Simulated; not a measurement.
PRu₂: Coordination and 101Ru quadrupole coupling

Cell: a Materials Project structure (computed, not necessarily an observed phase).

Space group Pnma (No. 62); a = 5.8442, b = 3.8657, c = 6.9971 Å.

| site | Wyckoff | site symmetry | x | y | z |
| --- | --- | --- | --- | --- | --- |
| P | 4c | .m. | 0.7499 | 0.2500 | 0.6107 |
| Ru5 | 4c | .m. | 0.0132 | 0.7500 | 0.6501 |
| Ru9 | 4c | .m. | 0.3614 | 0.2500 | 0.5793 |

One atom of each set is listed.

The numbers come from a DFT calculation (r2SCAN, plane waves and PAW, scalar-relativistic, 500 eV cutoff, Γ-centred 6×9×5 k-points, Fermi–Dirac smearing 0.05 eV).

Q(101Ru) = 457.0 mb.

(1) Rank these Ru sites by |C_Q|, smallest first.
A. Ru5: 3 P at 2.29–2.49 Å; also 10 Ru at 2.71–3.24 Å, 2 P at 2.91 Å
B. Ru9: 4 P at 2.26–2.43 Å; also 8 Ru at 2.71–3.09 Å

Answers

(1) B (18.9 MHz, η = 0.94), A (61.1 MHz, η = 0.97).

The run finds no gap above 0.1 eV (a metal, or nearly one), so the gradients can move by 10 % or more with the k-mesh. Without spin–orbit coupling (the program notes it for Ru) the gradients can shift by some per cent, and by up to a factor of two, as the program warns. With these PAW files V_zz is typically within 2 to 3 % of all-electron values, but misses above 10 % occur on Ru.

The run behind this (12 atoms in its input) needed 2.4 min of wall time on one thread of Arm Neoverse V1. Command: `dft run input.yaml --threads 1 --pin off --max-ram 2560MiB --backend cpu --events-out ev --progress --plain --runs-dir out`. The host was shared, so the time is rough. The program was a development build.
